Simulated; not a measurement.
# KNbO3 (Pm-3m): a series of runs, part 4 of 4

Earlier steps stand in the parts before.

### Step 5. Born charges and dielectric tensor, r2SCAN+U

input.yaml reads:

```yaml
crystal:
  lattice: { a: 4.02918278, b: 4.02918278, c: 4.02918278, alpha: 90.0, beta: 90.0, gamma: 90.0 }
  space_group: 221
  reduce_to_primitive: true
  atoms:
    - { symbol: Nb, wyckoff: "1b", position: [0.5, 0.5, 0.5] }
    - { symbol: K, wyckoff: "1a", position: [0.0, 0.0, 0.0] }
    - { symbol: O, wyckoff: "3c", position: [0.5, 0.5, 0.0] }
hamiltonian:
  xc: r2scan
  pseudopotentials: { kind: nc, source: spms }
  hubbard: { sites: [{ species: Nb, l: d, u_eff: 4.5 }], double_counting: amf }
kpoints:
  mp_grid: { grid: [7, 7, 7] }
scf:
  occupations: { method: fixed }
output:
  eigenvalues: true
dielectric:
  method: response
```

Potentials or basis: SPMS NC.

The run is started by

```sh
dft run input.yaml --threads 2 --pin off --max-ram 5120MiB --backend cpu --events-out ev --progress --plain --runs-dir out
```

Standard output:

```text
Warning: hamiltonian.xc reads the kinetic-energy density τ on the library's norm-conserving files, and those of Nb, K, O were made for PBE. This build holds files of Nb, K, O that were made for r²SCAN, which a deck under this functional can read where it names no table (hamiltonian.pseudopotentials.accuracy or source), types no xc_functional and has no exact exchange, max_exx_coeff or level of output.embedding that keeps them out. To compare such runs, type hamiltonian.pseudopotentials: {kind: paw, frozen_core: stored} on both or, where PAW refuses one, {kind: nc, accuracy: standard}
Warning: RAYON_NUM_THREADS=2 ignored (pool sized by the plan → 2); use --threads N
crystal.space_group: 221 is read as Pm-3m: the typed cell holds Nb1K1O3 (Nb 1b, K 1a, O 3c). Least distances (Å): Nb–Nb 4.029, Nb–K 3.489, Nb–O 2.015, K–K 4.029, K–O 2.849, O–O 2.849
crystal.space_group generates its sites in this order, which a site index counts, at these fractional coordinates of the primitive cell where crystal.reduce_to_primitive is true, and else of the cell that is read (crystal.supercell repeats the list replica by replica, and crystal.defects acts on that): 0: Nb [0.500000, 0.500000, 0.500000]; 1: K [0.000000, 0.000000, 0.000000]; 2: O [0.500000, 0.500000, 0.000000]; 3: O [0.000000, 0.500000, 0.500000]; 4: O [0.500000, 0.000000, 0.500000];
Engine: dft, aarch64-unknown-linux-gnu
Pseudopotentials: kind: nc
Pseudopotential: Nb, nc, valence charge 13, recommended cutoff 761.918814887664 eV (normal), Nb.nc.paw
Pseudopotential: K, nc, valence charge 9, recommended cutoff 353.74802119784397 eV (normal), K.nc.paw
Pseudopotential: O, nc, valence charge 6, recommended cutoff 1034.032677347544 eV (normal), O.nc.paw
Functional definition: r2SCAN
  parameter k0 = 0.174
  parameter k1 = 0.065
  parameter a1 = 4.9479
  exchange = r2scan_x(k0 = k0, k1 = k1, a1 = a1)
  correlation = r2scan_c
Crystal: 5 atoms, lattice volume = 65.411 Å³
Basis set: ecut = 1034.032677347544 eV, 4945 PW (Γ), exchange–correlation on 180×180×180 points (64 copies of the dense FFT grid, shifted against one another)
Bands: 25, of which v1, the nominal top of the filled ones, is band 20 counted from 1 (19 counted from 0)
Symmetry: 48 space group operations
k-points: 40 of 343 (irreducible under 8 space group operations, time reversal used)
Non-local potential: Nb, projectors of the file, l = 0: 2, l = 1: 2, l = 2: 2
Non-local potential: K, projectors of the file, l = 0: 2, l = 1: 2, l = 2: 2
Non-local potential: O, projectors of the file, l = 0: 2, l = 1: 2, l = 2: 1
Initial density: superposition of atomic densities (chi_scale 0.1, normalization cell, long waves kept (reshape's long-wave potential 0.00 eV rms))
Initial wavefunctions: pseudopotential atomic-orbital guess
Functional: x = r2scan, c = r2scan; τ floored in thin density (d = 2e-4 eV/Å³)
SCF iter   1: F=—  HF=-3913.892122 eV  |F-HF|=—  |Δ(HF+E_count)|=         —  Δρ=8.46e-2  dr2=6.15e0  dr2_τ=3.75e0  ethr=3.10e-3  ⟨swp⟩=5.7  Hψ=4356  notcnv=0  defer=93
preconditioner: auto → Resta (q_TF=auto, 2.514 Å⁻¹)  ε∞=4.0  [insulator: Δε(μ)=3.630 eV  Ē_g=14.460 eV  n_scr=18 (ndim 8)  ℏωp=25.1 eV  f_vac=0.000  ε∞_Penn≈4.0]
SCF iter   2: F=—  HF=-3912.376766 eV  |F-HF|=—  |Δ(HF+E_count)|=    1.52e0  Δρ=4.39e-2  dr2=9.13e-1  dr2_τ=1.69e0  ethr=3.10e-3  ⟨swp⟩=3.1  Hψ=2251  notcnv=0  defer=94
[... 43 lines left out ...]
  E_smearing   = -0.000000  (= −TS)
  E_closure    = 0.000000  (closes the sum)
  Σ components = -3912.152088   (vs F -3912.152088, Δ=0.00e0)
DFT+U double counting: amf (around mean field; hamiltonian.hubbard.double_counting)
--- Band table (eV; the first three rows and the last of 40) ---
  k-point 0: bands = ["-49.0863", "-24.3372", "-24.3372", "-24.3372", "-20.8657", "-10.6752", "-10.3206", "-10.3206", "-3.3540", "-3.3540", "-3.3540", "5.5394", "5.5394", "5.5394", "6.8159", "6.8159", "6.8159", "7.1857", "7.1857", "7.1857", "9.7736", "9.7736", "9.7736", "12.9828", "12.9828"]
  k-point 1: bands = ["-49.0859", "-24.3653", "-24.3364", "-24.3364", "-20.8613", "-10.6355", "-10.3168", "-10.1953", "-3.3474", "-3.3474", "-3.3355", "5.0286", "5.5167", "5.5167", "6.5282", "6.5282", "6.6560", "6.7316", "7.0989", "7.0989", "9.7923", "10.3276", "10.3276", "12.9853", "13.8195"]
  k-point 2: bands = ["-49.0851", "-24.4272", "-24.3347", "-24.3347", "-20.8515", "-10.6280", "-10.3084", "-9.8046", "-3.3324", "-3.3324", "-3.2934", "3.7269", "5.4603", "5.4603", "6.0034", "6.0034", "6.0931", "6.5512", "7.0287", "7.0287", "9.8349", "11.3736", "11.3736", "12.9901", "15.0492"]
  k-point 39: bands = ["-49.0796", "-24.4645", "-24.4644", "-24.4644", "-20.8227", "-9.4421", "-9.4133", "-9.4133", "-3.5475", "-3.5475", "-3.5153", "2.4593", "2.4593", "3.4131", "4.0313", "4.1038", "4.1038", "7.7760", "7.7760", "7.8244", "13.2254", "13.2553", "13.2553", "17.6375", "17.6375"]
Occupation matrices written to <dir>
--- Dielectric response (ions clamped): 3 representative field directions + reference, inside a basis on a mesh of 512 k-points (Σ response iterations 15) ---
  ε∞ (high-frequency dielectric tensor):
        5.904485     0.000000     0.000000
        0.000000     5.904485    -0.000000
        0.000000    -0.000000     5.904485
  Born effective charges Z* (e; rows j = field, columns β = displacement):
    site 0:
         9.45634    0.00000    0.00000
         0.00000    9.45634   -0.00000
         0.00000   -0.00000    9.45634
    site 1:
         1.11816    0.00000    0.00000
         0.00000    1.11816   -0.00000
         0.00000   -0.00000    1.11816
    site 2:
        -1.67413   -0.00000   -0.00000
        -0.00000   -1.67413   -0.00000
        -0.00000   -0.00000   -7.22623
    site 3:
        -7.22623    0.00000   -0.00000
         0.00000   -1.67413   -0.00000
        -0.00000   -0.00000   -1.67413
    site 4:
        -1.67413   -0.00000   -0.00000
        -0.00000   -7.22623    0.00000
        -0.00000    0.00000   -1.67413
  Z* charge neutrality: 6.657e-3 e pre-enforcement
  solved inside a basis spanned on kpoints, on 8×8×8 k-points, its susceptibility summed on 12×12×12: ε∞ is read to err by 2.5e-2, Z* by 5.2e-2 e (field_mesh: kpoints solves on kpoints); Z* is corrected for what the basis lacks
```

occupation_matrices:

```text
# The occupation matrices of the corrected shells as a run of the program 0.0.0 ended. An entry of
# hamiltonian.hubbard.sites starts from them by `starting_ns: <path of this file>`, where that key's refused
# combinations let it.
# Free energy -3912.152088 eV.
format: dft-occupation-matrices/1
state: converged
spin: unpolarized
projectors: ortho-atomic
projection_frame: null
lattice: # Å
  - [4.02918278, 0.0, 0.0]
  - [2.467162897353317e-16, 4.02918278, 0.0]
  - [2.467162897353317e-16, 2.467162897353317e-16, 4.02918278]
atoms: # fractions of the lattice vectors
  - {symbol: Nb, position: [0.5, 0.5, 0.5]}
  - {symbol: K, position: [0.0, 0.0, 0.0]}
  - {symbol: O, position: [0.5, 0.5, 0.0]}
  - {symbol: O, position: [0.0, 0.5, 0.5]}
  - {symbol: O, position: [0.5, 0.0, 0.5]}
sites: # a site counts the atoms from 0
  - {site: 0, l: d, shell: 4, starting_ns: [{spin: up, occupation_matrix: site0_d}]} # 3.076 electrons, filled orbitals 0
occupation_matrices: # on the real harmonics m = 0, +1, -1, ... of the Cartesian axes; of spinors up first
  site0_d:
    matrix:
      - [0.35254323894000955, -1.7645390357201585e-17, 5.082197683525802e-18, 3.6591823321385775e-17, 4.743384504624082e-18]
      - [-1.759118024857731e-17, 0.27757219853217063, -3.0027317980164947e-18, -1.2725822999548608e-17, 7.674118502123961e-18]
      - [5.068645156369733e-18, -2.989179270860426e-18, 0.2775721985321709, -8.72782748850831e-18, -1.6080073470675638e-17]
      - [3.8163916471489756e-17, -1.292911090688964e-17, -8.836247705756861e-18, 0.35254323894000966, -5.10930273783794e-18]
      - [5.014435047745458e-18, 7.65040157960084e-18, -1.603941588920743e-17, -5.116079001415974e-18, 0.2775721985321707]
```

Run time: 2.7 min. Hardware: 2 threads of Arm Neoverse V1, shared host; peak memory 2.2 GiB.

Results:

| Property | Result |
| --- | --- |
| Free energy | -3912.1521 eV |
| Band gap on the k mesh | 1.95 eV, indirect (least direct gap 2.59 eV) |
| Electronic dielectric tensor (diagonal) | 5.90 |
| Born charges (mean of the diagonal) | Nb +9.46; K +1.12; O -3.52 e |

Levels at points of the mesh, in eV from the valence-band top:
| k point | band 18 | band 19 | band 20 | band 21 | band 22 | band 23 |
| --- | --- | --- | --- | --- | --- | --- |
| (0.00, 0.00, 0.00) | -0.64 | -0.64 | -0.64 | 1.95 | 1.95 | 1.95 |

Electronic dielectric tensor:
```
5.90 0.00 0.00
0.00 5.90 0.00
0.00 0.00 5.90
```

Born effective charge tensors (e):
atom 1, Nb
```
9.46 0.00 0.00
0.00 9.46 0.00
0.00 0.00 9.46
```
atom 2, K
```
1.12 0.00 0.00
0.00 1.12 0.00
0.00 0.00 1.12
```
atom 3, O
```
-1.67  0.00  0.00
 0.00 -1.67  0.00
 0.00  0.00 -7.23
```
atom 4, O
```
-7.23  0.00  0.00
 0.00 -1.67  0.00
 0.00  0.00 -1.67
```
atom 5, O
```
-1.67  0.00  0.00
 0.00 -7.23  0.00
 0.00  0.00 -1.67
```

Eigenvalues of the final occupation matrices:
```
  site  spin  trace               eigenvalues
site 1     1   1.54  0.28 0.28 0.28 0.35 0.35
```

Caveat: the meta-GGA runs on potentials made for a GGA; odd divisions of the mesh miss points on the zone boundary, where band edges often lie, so the gap on the mesh can be too wide; the potentials were made for another functional, which shifts forces and pressure.

### Step 6. The runs side by side

| task | level | potentials or basis | spin | U | cell | k mesh | cutoff (eV) | smearing | double counting | hubbard projectors | gap on the mesh (eV) |
| --- | --- | --- | --- | --- | --- | --- | --- | --- | --- | --- | --- |
| phonons | PBE | SSSP efficiency PAW | off | - | as given | 6 × 6 × 6 | 816 | fixed | - | - | 1.51 |
| ladder of functionals | r2SCAN | PseudoDojo standard (PBE files) | collinear, random start | - | volume scaled by 1.15 | 7 × 7 × 7 | 1143 | cold 0.1 eV | - | - | 1.49 |
| Born charges and dielectric tensor | r2SCAN+U | SPMS NC | off | Nb d U = 4.5 eV | as given | 7 × 7 × 7 | 1034 | fixed | amf | ortho-atomic (the default) | 1.95 |

Caveats: the meta-GGA runs on potentials made for a GGA (some runs); odd divisions of the mesh miss points on the zone boundary, where band edges often lie, so the gap on the mesh can be too wide (some runs); the potentials were made for another functional, which shifts forces and pressure (some runs); some modes are imaginary (some runs); the magnetic or orbital state may not be the lowest (some runs); the starting moments weren't kept (some runs).

Total energies depend on the potentials used, so only differences within one code and one set of settings carry meaning.
